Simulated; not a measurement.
The calculation used DFT r2SCAN, scalar-relativistic, plane waves, PAW.

Settings: cutoff 500 eV, Γ-centred mesh 9×9×9 on the computed 4-atom cell, Gaussian smearing of 0.02 eV; no spin polarisation.

Structure with the computed forces (eV/Å) in the last three columns:

```xyz
4
Lattice="2.0632 1.1912 7.3753 -2.0632 1.1912 7.3753 0.0000 -2.3824 7.3753" Properties=species:S:1:pos:R:3:forces:R:3 pbc="T T T" pressure_GPa=4.64
K     0.0000    0.0000    0.0000    0.0000    0.0000    0.0000
Y     0.0000    0.0000   11.0630    0.0000    0.0000    0.0000
S     0.0000    0.0000    4.8298    0.0000    0.0000    2.7030
S     0.0000    0.0000   17.2963    0.0000    0.0000   -2.7030
```

Stress tensor (GPa, compression positive):

```
5.10 0.00 0.00
0.00 5.10 0.00
0.00 0.00 3.72
```

Run time: the r2SCAN single point behind this (4 atoms in its input) needed 11 s of wall time on one thread (processor not recorded). The program was a development build.
